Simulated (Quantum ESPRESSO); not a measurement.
ZrSiTe:

```
Te Zr Si
1.0
     3.69000    0.00000    0.00000
     0.00000    3.69000    0.00000
     0.00000    0.00000    9.56000
Te Zr Si
2 2 2
Direct
  0.50000 0.00000 0.36000
  0.00000 0.50000 0.64000
  0.50000 0.00000 0.77000
  0.00000 0.50000 0.23000
  0.50000 0.50000 0.00000
  0.00000 0.00000 0.00000
```

- Program: Quantum ESPRESSO 7.5
- Task: single point
- Functional: PBE
- Potentials or basis: SSSP 1.3 efficiency PBE
- Cutoff: 748 eV
- Density cutoff: 5987 eV
- k mesh: 7 × 7 × 3
- Occupations: fermi-dirac, width 0.05 eV
- Spin: no spin polarisation

On this cell: pressure 1.1 GPa; largest force 1.132 eV/Å; band gap on the k mesh none (metal or under the smearing width).

The same run follows on a disturbed copy (atoms moved at random, drawn with an rms of 0.05 Å):

```
Te Zr Si
1.0
     3.69000    0.00000    0.00000
     0.00000    3.69000    0.00000
     0.00000    0.00000    9.56000
Te Zr Si
2 2 2
Direct
  0.49235 0.00952 0.36496
  0.00425 0.49458 0.63492
  0.50381 0.98454 0.76614
  0.00385 0.51247 0.22349
  0.49555 0.50662 0.99815
  0.99555 0.00787 0.99869
```

Problem. What changes?

Solution. The energy (extrapolated to zero smearing) moves by -0.3 meV/atom; pressure 0.5 GPa; largest force 1.191 eV/Å; band gap on the k mesh none (metal or under the smearing width).

Forces in eV/Å, atoms in the order of the input:
```
Te   0.284  0.019 -0.205
Te  -0.047 -0.207 -0.193
Zr  -0.058  0.494  1.082
Zr  -0.332 -0.162 -0.311
Si   0.072 -0.063 -0.159
Si   0.081 -0.080 -0.214
```

Stress tensor (GPa, compression positive):
```
 1.46  0.02  0.31
 0.02  1.52 -0.40
 0.31 -0.40 -1.34
```

Caveats: forces of over 1 eV/Å show positions far from the minimum, so gaps and moduli don't describe the material at rest (some runs).

Timing: of two timed runs behind this (PBE single point; inputs of 6 atoms), the shorter needed 2.2 min of wall time and the longer 6.2 min, on one thread of Arm Neoverse V1. Launch command of the longer: `OMP_NUM_THREADS=1 pw.x -in pw.in > pw.out`. The hosts were shared, so the times are rough.
